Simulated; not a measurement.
# VO2 (P2_1/c): relaxation of cell and atoms with BLYP+D4

Aim: the relaxation of cell and atoms of VO2 with BLYP+D4.

All numbers are computed with an electronic-structure code; they aren't measurements. Logs are shortened: lines on timing, memory, paths and dates and some standing lists are left out, and cuts for length are marked.

## Step 1: The crystal as given

It takes space group P2_1/c (No. 14, monoclinic). Conventional cell: a = 5.436 Å, b = 4.505 Å, c = 5.434 Å, α = 90.00°, β = 112.01°, γ = 90.00°. Around V (site symmetry 1) lie 6 O at 1.88 to 2.00 Å. O (site symmetry 1) is surrounded by 3 V at 1.88 to 2.00 Å. Around O (site symmetry 1) lie 3 V at 1.93 to 1.97 Å.

The cell is a database's computed one.

## Step 2: Relaxation of cell and atoms, BLYP+D4, collinear spin, ferromagnetic start

The input, input.yaml:

```yaml
crystal:
  lattice:
    - [5.4364849039, 0.0, 0.0]
    - [0.0, 4.504956, 0.0]
    - [-2.0368015928, 0.0, 5.0376292691]
  atoms:
    - { symbol: V, position: [0.249167, 0.004216, 0.245184], spin: 2.0 }
    - { symbol: V, position: [0.750833, 0.504216, 0.254816], spin: 2.0 }
    - { symbol: V, position: [0.750833, 0.995784, 0.754816], spin: 2.0 }
    - { symbol: V, position: [0.249167, 0.495784, 0.745184], spin: 2.0 }
    - { symbol: O, position: [0.400806, 0.298629, 0.10095] }
    - { symbol: O, position: [0.599194, 0.798629, 0.39905] }
    - { symbol: O, position: [0.599194, 0.701371, 0.89905] }
    - { symbol: O, position: [0.400806, 0.201371, 0.60095] }
    - { symbol: O, position: [0.100155, 0.798315, 0.90094] }
    - { symbol: O, position: [0.899845, 0.298315, 0.59906] }
    - { symbol: O, position: [0.899845, 0.201685, 0.09906] }
    - { symbol: O, position: [0.100155, 0.701685, 0.40094] }
hamiltonian:
  xc: blyp
  pseudopotentials: { kind: paw }
  dispersion: d4
magnetization:
  spin_polarized: true
kpoints:
  mp_grid: { grid: [5, 6, 5] }
scf:
  occupations: { method: fermi_dirac, width: 0.05 }
output:
  forces: true
  stress: true
relax:
  f_tol: 0.01
  max_steps: 40
  cell: { stress_tol: 0.05 }
```

Potentials or basis: built-in PAW.

The run is started by

```
$ dft run input.yaml --threads 2 --pin off --max-ram 5120MiB --backend cpu --events-out ev --progress --plain --runs-dir out
```

What it wrote:

```text
Warning: RAYON_NUM_THREADS=2 ignored (pool sized by the plan → 2); use --threads N
Engine: dft, aarch64-unknown-linux-gnu
Pseudopotentials: kind: paw
Pseudopotential: V, paw, valence charge 13, recommended cutoff 420 eV (normal), V.paw
Pseudopotential: O, paw, valence charge 6, recommended cutoff 420 eV (normal), O.paw
Functional definition: BLYP
  parameter beta = 0.0042
  parameter a = 0.04918
  parameter b = 0.132
  parameter c = 0.2533
  parameter d = 0.349
  exchange = b88_x(beta = beta)
  correlation = lyp_c(a = a, b = b, c = c, d = d)
Crystal: 12 atoms, lattice volume = 123.377 Å³
Basis set: ecut = 420 eV, 2407 PW (Γ), exchange–correlation on 80×64×80 points (8 copies of the dense FFT grid, shifted against one another)
Bands: 66, of which v1, the nominal top of the filled ones, is band 50 counted from 1 (49 counted from 0)
Symmetry: 4 space group operations
Space group: P21/c (ITA 14), of the structure as read, at distance tolerance 5.0e-5 Å
Magnetic group: BNS 14.75 (UNI 82), of the structure as read, at distance tolerance 5.0e-5 Å
k-points: 52 of 150
Non-local potential: V, projectors of the file, l = 0: 3, l = 1: 2, l = 2: 3, l = 3: 1
Non-local potential: O, projectors of the file, l = 0: 2, l = 1: 2, l = 2: 1
PAW form: soft (Blöchl's): semilocal exchange-correlation on the pseudo side does not see the compensation charge
PAW frozen core: V, regenerated for the run's functional, and the local potential with it (the file was generated under x = pbe(κ = 0.804, μ = 0.2195149727645171), c = pbe(β = 0.06672455060314922))
PAW frozen core: O, regenerated for the run's functional, and the local potential with it (the file was generated under x = pbe(κ = 0.804, μ = 0.2195149727645171), c = pbe(β = 0.06672455060314922))
PAW one-centre angular grid: V, 590 points (default); XC on 64 Gauss nodes
PAW one-centre angular grid: O, 110 points (default); XC on 64 Gauss nodes
Initial density: superposition of atomic densities (chi_scale 0.1, normalization cell, long waves kept (reshape's long-wave potential 0.00 eV rms))
Starting moments: Σ|m| = 8 μB on 4 of 12 sites
Initial wavefunctions: pseudopotential atomic-orbital guess
Functional: x = b88, c = lyp
SCF iter   1: F=—  HF=-16245.344625 eV  |F-HF|=—  |Δ(HF+E_count)|=         —  Δρ=5.18e-2 (↑3.34e-2 ↓5.18e-2)  dr2=3.98e0  dr2_m=1.18e0  M=4.000 μB ∫|m|=6.273 μB  β_m=0.30  ethr=3.10e-3  ⟨swp⟩=5.1  Hψ=21689  notcnv=0  defer=28
Mixer restart at iter 1: flushing history
preconditioner: auto → Kerker (q_TF=auto, 2.634 Å⁻¹)  [metal: Δε(μ)=0.001 eV  Ē_g=9.622 eV  σ=0.050 eV  W_gap=0.01  n_scr=34 (ndim 8)  ℏωp=27.6 eV  f_vac=0.000  D(μ)=12.21/eV (n_scr^D=156)]
spin=Collinear: Kerker preconditioning applied to the charge; magnetization (m = ρ↑ − ρ↓) channel mixes plain (no charge-response kernel on spin).
SCF iter   2: F=—  HF=-16244.509175 eV  |F-HF|=—  |Δ(HF+E_count)|=   8.35e-1  Δρ=3.66e-2 (↑2.25e-2 ↓3.66e-2)  dr2=1.86e0  dr2_m=6.04e-1  M=4.000 μB ∫|m|=6.185 μB  β_m=0.56  ethr=3.10e-3  ⟨swp⟩=2.0  Hψ=8767  notcnv=0  defer=572
SCF iter   3: F=—  HF=-16244.834576 eV  |F-HF|=—  |Δ(HF+E_count)|=   3.25e-1  Δρ=1.20e-2 (↑1.06e-2 ↓1.20e-2)  dr2=3.80e-1  dr2_m=7.53e-2  M=4.000 μB ∫|m|=5.692 μB  β_m=0.68  ethr=1.86e-3  ⟨swp⟩=2.3  Hψ=11403  notcnv=0  defer=572
SCF iter   4: F=—  HF=-16244.803221 eV  |F-HF|=—  |Δ(HF+E_count)|=   3.14e-2  Δρ=5.52e-3 (↑5.52e-3 ↓3.69e-3)  dr2=5.49e-2  dr2_m=1.48e-2  M=4.000 μB ∫|m|=5.281 μB  β_m=0.84  ethr=3.80e-4  ⟨swp⟩=2.9  Hψ=12200  notcnv=0  defer=579
SCF iter   5: F=—  HF=-16244.828669 eV  |F-HF|=—  |Δ(HF+E_count)|=         —  Δρ=3.21e-3 (↑3.21e-3 ↓1.26e-3)  dr2=1.73e-2  dr2_m=2.30e-3  M=4.000 μB ∫|m|=5.012 μB  β_m=0.84  ethr=5.49e-5  ⟨swp⟩=2.3  Hψ=11223  notcnv=0  defer=443
Mixer restart at iter 5: flushing history
SCF iter   6: F=—  HF=-16244.832914 eV  |F-HF|=—  |Δ(HF+E_count)|=   4.24e-3  Δρ=1.53e-3 (↑1.08e-3 ↓1.53e-3)  dr2=5.66e-3  dr2_m=1.87e-4  M=4.000 μB ∫|m|=4.993 μB  β_m=0.74  ethr=1.73e-5  ⟨swp⟩=2.1  Hψ=12948  notcnv=0  defer=428
SCF iter   7: F=—  HF=-16244.832582 eV  |F-HF|=—  |Δ(HF+E_count)|=   3.32e-4  Δρ=7.25e-4 (↑7.25e-4 ↓3.43e-4)  dr2=8.75e-4  dr2_m=1.74e-4  M=4.000 μB ∫|m|=4.976 μB  β_m=0.86  ethr=5.66e-6  ⟨swp⟩=2.2  Hψ=12845  notcnv=0  defer=386
SCF iter   8: F=—  HF=-16244.832823 eV  |F-HF|=—  |Δ(HF+E_count)|=   2.42e-4  Δρ=2.60e-4 (↑2.24e-4 ↓2.60e-4)  dr2=2.61e-4  dr2_m=9.85e-6  M=4.000 μB ∫|m|=4.962 μB  β_m=0.81  ethr=8.75e-7  ⟨swp⟩=2.0  Hψ=10730  notcnv=0  defer=383
SCF iter   9: F=—  HF=-16244.832818 eV  |F-HF|=—  |Δ(HF+E_count)|=   5.34e-6  Δρ=1.10e-4 (↑1.10e-4 ↓1.04e-4)  dr2=6.70e-5  dr2_m=1.31e-7  M=4.000 μB ∫|m|=4.958 μB  β_m=0.77  ethr=2.61e-7  ⟨swp⟩=2.0  Hψ=9464  notcnv=0  defer=383
[... 151 lines left out ...]
preconditioner: auto → Kerker (q_TF=auto, 2.402 Å⁻¹)  [metal: Δε(μ)=0.010 eV  Ē_g=9.606 eV  σ=0.050 eV  W_gap=0.05  n_scr=26 (ndim 8)  ℏωp=28.1 eV  f_vac=0.032  D(μ)=6.16/eV (n_scr^D=62)]
spin=Collinear: Kerker preconditioning applied to the charge; magnetization (m = ρ↑ − ρ↓) channel mixes plain (no charge-response kernel on spin).
SCF iter   2: F=—  HF=-16245.376708 eV  |F-HF|=—  |Δ(HF+E_count)|=   5.11e-7  Δρ=3.70e-6 (↑3.70e-6 ↓3.70e-6)  dr2=2.32e-8  dr2_m=5.59e-11  M=3.993 μB ∫|m|=4.701 μB  β_m=0.65  ethr=8.38e-11  ⟨swp⟩=2.0  Hψ=11523  notcnv=0
SCF iter   3: F=—  HF=-16245.376708 eV  |F-HF|=—  |Δ(HF+E_count)|=   2.97e-8  Δρ=8.70e-7 (↑8.70e-7 ↓8.70e-7)  dr2=1.72e-9  dr2_m=2.21e-11  M=3.993 μB ∫|m|=4.701 μB  β_m=0.69  ethr=2.32e-11  ⟨swp⟩=2.0  Hψ=10423  notcnv=0
SCF iter   4: F=—  HF=-16245.376708 eV  |F-HF|=—  |Δ(HF+E_count)|=  3.46e-10  Δρ=3.18e-7 (↑3.18e-7 ↓3.02e-7)  dr2=2.72e-10  dr2_m=4.85e-12  M=3.993 μB ∫|m|=4.701 μB  β_m=0.85  ethr=1.72e-12  ⟨swp⟩=2.4  Hψ=10711  notcnv=0
SCF iter   5: F=—  HF=-16245.376708 eV  |F-HF|=—  |Δ(HF+E_count)|=  4.91e-11  Δρ=2.02e-7 (↑2.02e-7 ↓1.63e-7)  dr2=1.32e-10  dr2_m=1.05e-12  M=3.993 μB ∫|m|=4.701 μB  β_m=0.73  ethr=1.00e-12  ⟨swp⟩=2.1  Hψ=8881  notcnv=0
SCF iter   6: F=—  HF=-16245.376708 eV  |F-HF|=—  |Δ(HF+E_count)|=  5.46e-12  Δρ=6.74e-8 (↑6.74e-8 ↓4.98e-8)  dr2=1.21e-11  dr2_m=2.11e-13  M=3.993 μB ∫|m|=4.701 μB  β_m=0.73  ethr=1.00e-12  ⟨swp⟩=1.0  Hψ=6868  notcnv=0
SCF iter   7: F=-16245.376708 eV  HF=-16245.376708 eV  |F-HF|=2.36e-11  |Δ(HF+E_count)|=  1.27e-11  Δρ=7.60e-8 (↑7.60e-8 ↓6.01e-8)  dr2=2.53e-11  dr2_m=7.88e-14  M=3.993 μB ∫|m|=4.701 μB  ethr=1.00e-12  ⟨swp⟩=2.0  Hψ=17127  notcnv=0
SCF 11 converged in 7 iterations: F = -16245.376708 eV  dr2 = 2.53e-11
relax step  11: F+E_penalty+E_count = -16245.37670815 eV  Δ(F+E_penalty+E_count) = +6.022e-4 eV  max|allowed force component| = 9.603e-4 eV/Å  Δτ_max = 0.0000 Å  P = -0.005 GPa  Ω = 118.466 Å³  stress off target by 3.14e-2 GPa  SCF on the basis re-selected at this cell (its energy is not comparable with the rows above)  (7 SCF iters)
basis re-selected at this cell: Δ(F+E_penalty+E_count) = +6.022e-4 eV, ΔP = -0.004 GPa vs the last step (what re-selecting the basis moved, of the pressure what is left beyond the Pulay correction that the steps carried, after the strain that the cell walked since its last selection, with what the two solves' SCF thresholds leave and, on support functions, any second-order correction that the steps lacked; it is no measure of the basis error at this ecutwfc). This SCF's stress stands 3.14e-2 GPa from its target on what of the cell is left free (relax.cell.stress_tol is 5.00e-2 GPa) and its largest allowed force component is 9.60e-4 eV/Å (relax.f_tol is 1.00e-2 eV/Å): within both
SCF converged after 7 iterations
Magnetization: 3.9933 μB (51.9966 up, 48.0034 down)
Absolute magnetization: 4.7014 μB (∫|ρ↑−ρ↓|, with the PAW one-centre terms)
Spin contamination: 0.0701 ħ² per cell (⟨S²⟩ above its minimum at these occupations)
Per-site moments (μB) at R_I (Å): [(0.8291350467138928, 0.7929796922343685), (0.8291350467138926, 0.7929796922343683), (0.8291350467138926, 0.7929796922343684), (0.8291350467138925, 0.7929796922343679), (-0.03781386812177729, 0.7929796922343679), (-0.03781386812177725, 0.7929796922343684), (-0.037813868121777255, 0.7929796922343683), (-0.037813868121777075, 0.7929796922343685), (-0.037831078042913434, 0.7930699102880568), (-0.037831078042913246, 0.7930699102880567), (-0.03783107804291318, 0.793069910288057), (-0.037831078042913226, 0.7930699102880567)]
Free energy (F): -16245.376708 eV
Harris-Foulkes:  -16245.376708 eV  (|F-HF|=2.36e-11)
Internal energy: -16245.325997 eV  (E = F + TS)
E sigma→0 (E₀):  -16245.351353 eV
Entropy (-TS):   -0.050711 eV (-4.226 meV/atom)
Fermi energy:    11.256840 eV
--- Per-component energies (eV) ---
  E_band       = -859.356679
  E_kinetic    = 2743.952648
  E_local      = -7160.894352  (includes V_loc(G=0)·N_el)
  E_nonlocal   = 190.831729
  E_hartree    = 2909.829678
  E_xc         = -1098.973598
  E_vxc        = -1394.113017  (∫ρ·V_xc dr)
  E_paw        = -5761.332140  (= ΣΔE_a)
  E_vpaw       = -1058.814136  (= ΣTr[D̂ρ^β])
  E_aug_tail   = 0.021352  (compensation charges beyond the density's cutoff)
  E_ewald      = -8063.793563
  E_disp       = -5.053317  (pairwise vdW)
  E_core_change = 0.085566  (= ΣΔE_core)
  E_smearing   = -0.050711  (= −TS)
  E_closure    = 0.000000  (closes the sum)
  Σ components = -16245.376708   (vs F -16245.376708, Δ=0.00e0)
--- Forces (eV/Å), atoms counted from 1 ---
  atom   1  V     -0.00024922    -0.00048334    -0.00072207
  atom   2  V      0.00024922    -0.00048334     0.00072207
  atom   3  V      0.00024922     0.00048334     0.00072207
  atom   4  V     -0.00024922     0.00048334    -0.00072207
  atom   5  O      0.00026193    -0.00003099    -0.00000542
  atom   6  O     -0.00026193    -0.00003099     0.00000542
  atom   7  O     -0.00026193     0.00003099     0.00000542
  atom   8  O      0.00026193     0.00003099    -0.00000542
  atom   9  O     -0.00074541     0.00096029    -0.00029079
  atom  10  O      0.00074541     0.00096029     0.00029079
  atom  11  O      0.00074541    -0.00096029     0.00029079
  atom  12  O     -0.00074541    -0.00096029    -0.00029079
  max |Σ_I F_I| component: 1.08e-19 eV/Å
--- Stress (GPa, compression-positive) ---
       -0.006172       0.000000      -0.017313
        0.000000       0.011819      -0.000000
       -0.017313      -0.000000      -0.019590
  P = ⅓ Tr σ = -0.0046 GPa (-0.046 kbar)
--- Relaxed structure (9 steps of the walk, 9 accepted, 2 SCFs on fresh bases) ---
  F+E_penalty+E_count = -16245.37670815 eV   max|allowed force component| = 9.603e-4 eV/Å   (the final SCF, on the basis selected at the relaxed cell)
  cell:  # Å, volume = 118.4662 Å³
    - [5.3740042849351095, 6.415047999596518e-33, -0.19118112724364394]
    - [4.269765627748497e-33, 4.561082294785705, 1.5903239441924424e-33]
    - [-2.1905478153776956, -6.2505789645509615e-34, 4.9110588274166185]
  atoms:
    - { symbol: V, position: [0.24998911628346748, 3.600715779759052e-5, 0.250060517038038] }
    - { symbol: V, position: [0.7500108837165325, 0.5000360071577977, 0.24993948296196206] }
    - { symbol: V, position: [0.7500108837165325, 0.9999639928422025, 0.7499394829619621] }
    - { symbol: V, position: [0.24998911628346748, 0.4999639928422024, 0.7500605170380381] }
    - { symbol: O, position: [0.399844877259673, 0.2995444918276677, 0.10015499457760722] }
    - { symbol: O, position: [0.600155122740327, 0.7995444918276675, 0.39984500542239276] }
    - { symbol: O, position: [0.600155122740327, 0.7004555081723325, 0.8998450054223928] }
    - { symbol: O, position: [0.399844877259673, 0.20045550817233235, 0.6001549945776075] }
    - { symbol: O, position: [0.10014976827649569, 0.7995224405866259, 0.8998826402119263] }
    - { symbol: O, position: [0.8998502317235043, 0.29952244058662575, 0.6001173597880737] }
    - { symbol: O, position: [0.8998502317235043, 0.20047755941337425, 0.10011735978807357] }
    - { symbol: O, position: [0.10014976827649574, 0.7004775594133742, 0.3998826402119265] }
```

Wall time 5.1 min (2 threads of Arm Neoverse V2, shared host); peak memory 0.87 GiB.

What came out:

| Quantity | Value |
| --- | --- |
| Free energy | -16245.3767 eV |
| Relaxed volume | 9.87 Å³/atom |
| Relaxed cell | a = 5.377 Å, b = 4.561 Å, c = 5.377 Å, α = 90.00°, β = 116.08°, γ = 90.00° |
| Space group after relaxing (to 0.05 Å) | P4_2/mnm (No. 136) |
| Energy gained by relaxing | 45.3 meV/atom |
| Ionic steps | 11 |
| Pressure after relaxing | 0.0 GPa |
| Net moment | 3.99 μB per cell |
| Absolute moment | 4.70 μB per cell |
| Site moments | V +0.83; O -0.04 μB |

The path:
```tsv
step	energy change (eV)	largest force (eV/Å)	volume (Å³)
1	0.0000	0.2576	123.38
2	-0.4203	0.5046	120.37
3	-0.5397	0.1777	117.15
4	-0.5508	0.0794	118.40
5	-0.5515	0.0411	118.55
6	-0.5524	0.0390	118.55
7	-0.5549	0.0052	118.57
8	-0.5551	0.0064	118.55
9	-0.5436	0.0064	118.55
10	-0.5445	0.0012	118.47
11	-0.5439	0.0012	118.47
```

Final structure:
```
V O
1.0
     5.37400    0.00000   -0.19118
     0.00000    4.56108    0.00000
    -2.19055    0.00000    4.91106
V O
4 8
Direct
  0.24999 0.00004 0.25006
  0.75001 0.50004 0.24994
  0.75001 0.99996 0.74994
  0.24999 0.49996 0.75006
  0.39984 0.29954 0.10015
  0.60016 0.79954 0.39985
  0.60016 0.70046 0.89985
  0.39984 0.20046 0.60015
  0.10015 0.79952 0.89988
  0.89985 0.29952 0.60012
  0.89985 0.20048 0.10012
  0.10015 0.70048 0.39988
```

Caveat: the plane-wave basis is chosen anew once the cell has moved, so the energies of steps on either side of that aren't comparable; the pressure holds a Pulay correction of +1.0 GPa for the finite cutoff; the PAW data sets come from PBE, with cores solved anew for the run's functional, which leaves a small shift of forces and pressure.
